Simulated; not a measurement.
The system is CrN.

```
Cr N
1.0
     0.00000    2.19986    2.19986
     2.19986    0.00000    2.19986
     2.19986    2.19986    0.00000
Cr N
1 1
Direct
  0.75000 0.75000 0.75000
  0.00000 0.00000 0.00000
```

The cell comes from a database or a generator and needn't be the stable form of this composition.

```yaml
Program: an electronic-structure code
Task: relaxation of cell and atoms
Functional: PBEsol
Dispersion: D3(BJ)
Potentials_or_basis: built-in PAW
Cutoff: "420 eV (not typed: the program's choice for these potentials)"
k_mesh: 10 × 10 × 10
Occupations: fermi-dirac, width 0.05 eV
Spin: collinear spin, ferromagnetic start
Starting_moments: "[3.0, 0.0] μB"
```

At the start: volume 10.65 Å³/atom.

Q: Where does the relaxation end?

A: It ends after 6 steps and the volume is 9.96 Å³/atom (-6.5 %); space group F-43m (No. 216, to 0.05 Å); moment 1.61 μB per cell.

Step by step:
| step | energy change (eV) | largest force (eV/Å) | volume (Å³) |
| --- | --- | --- | --- |
| 1 | 0.0000 | 0.0000 | 21.29 |
| 2 | -0.0452 | 0.0000 | 20.59 |
| 3 | -0.0610 | 0.0000 | 19.94 |
| 4 | -0.0578 | 0.0000 | 19.94 |
| 5 | -0.0579 | 0.0000 | 19.91 |
| 6 | -0.0577 | 0.0000 | 19.91 |

Final structure:
```xyz
2
Lattice="0.0000 2.1512 2.1512 2.1512 0.0000 2.1512 2.1512 2.1512 0.0000" Properties=species:S:1:pos:R:3 pbc="T T T"
Cr    3.2268    3.2268    3.2268
N     0.0000    0.0000    0.0000
```

Caveat: the plane-wave basis is chosen anew once the cell has moved, so the energies of steps on either side of that aren't comparable; the pressure holds a Pulay correction of +0.6 GPa for the finite cutoff; a cell with one magnetic atom can't hold antiferromagnetic order, which such compounds often take; pairwise dispersion overbinds metals, which lowers pressure and volume; the PAW data sets come from PBE, with cores solved anew for the run's functional, which leaves a small shift of forces and pressure.

Time and hardware: the PBEsol+D3(BJ) cell relaxation behind this (2 atoms in its input) needed 11 s on 2 threads of AMD EPYC 7R43 (Zen 3), with a peak memory of 0.37 GiB. Launch command: `dft run input.yaml --threads 2 --pin off --max-ram 5632MiB --backend cpu --events-out ev --progress --plain --runs-dir out`. The host was shared, so the time is rough. The program was a development build.
